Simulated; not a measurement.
## Zn: equation of state with LDA

Crystal: Zn.

```
Zn
1.0
    -1.56904    1.56904    1.56904
     1.56904   -1.56904    1.56904
     1.56904    1.56904   -1.56904
Zn
1
Direct
  0.00000 0.00000 0.00000
```

This isn't the form of Zn at room conditions, which is hcp.

```
Program             : unnamed code
Task                : equation of state
Functional          : LDA
Potentials or basis : built-in PAW
Cutoff              : 420 eV
Density cutoff      : 1680 eV
k mesh              : 12 × 12 × 12
Occupations         : fermi-dirac, width 0.05 eV
Spin                : no spin polarisation
```

* Equilibrium volume: 13.64 Å³/atom (rough: see the caveat)
* Bulk modulus: 93 GPa (rough)

Energy against volume, from the lowest point:
```tsv
volume (Å³/atom)	energy (meV/atom)
14.524	0.00
14.833	10.80
15.142	23.86
15.451	38.92
15.760	55.69
16.069	73.92
16.378	93.35
```

All runs of the series together: 11 s on 2 threads of Intel(R) Xeon(R) Processor @ 2.50GHz (Skylake/Cascade Lake), with other jobs on the host.

Caveat: the minimum lies near or beyond the end of the volumes run.
